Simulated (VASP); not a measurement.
# AlP under changes of volume

One of the cells (20.473 Å³/atom); the others are scaled copies at fixed shape and fractional positions:

```
CELL_PARAMETERS angstrom
0.00000 2.73566 2.73566
2.73566 0.00000 2.73566
2.73566 2.73566 0.00000
ATOMIC_POSITIONS crystal
P 0.75000 0.75000 0.75000
Al 0.00000 0.00000 0.00000
```

```yaml
Program: VASP 6.6.1
Functional: HSE06
Potentials_or_basis: VASP PAW PBE potentials, release 64 (P, Al)
Cutoff: 520 eV
k_mesh: 6 × 6 × 6
Occupations: gaussian, width 0.02 eV
Spin: no spin polarisation
```

| volume (Å³/atom) | energy over the lowest point (meV/atom) | pressure (GPa) | gap on the mesh (eV) |
| --- | --- | --- | --- |
| 19.654 | 9.92 | 4.0 | 2.22 |
| 20.064 | 2.31 | 1.9 | 2.26 |
| 20.473 | 0.00 | 0.0 | 2.30 |
| 20.883 | 2.23 | -1.7 | 2.33 |
| 21.292 | ? | ? | ? |

**Question.** What does the run at 21.292 Å³/atom give?

**Answer.** Energy over the lowest point 8.68 meV/atom; pressure -3.3 GPa; gap on the mesh 2.37 eV.

Worked out: A Birch-Murnaghan fit of order 2 (a polynomial in V^(-2/3)) to the other rows has its minimum at 20.47 Å³/atom with B0 = V·E''(V) = 91 GPa. It gives 8.74 meV/atom at 21.292 Å³/atom, against the run's 8.68, and -dE/dV = -3.3 GPa, against -3.3. A straight line through the other rows of the gap, of slope 1.83 eV per unit of ln V, extrapolates to 2.37 eV, against the run's 2.37.

Energies are extrapolated to zero smearing.

Caveats: the PAW data sets were made with another functional, which shifts forces and pressure a little.

A mesh can miss the band edges.

Run times: 5 timed runs behind this (HSE06 equation of state; inputs of 2 atoms) took 29 to 64 s of wall time each (median 56 s), on 4 MPI ranks of Intel Xeon Platinum 8488C (Sapphire Rapids). Launch command: `mpirun -np 4 vasp_std > vasp.out`. The hosts were shared with other jobs.
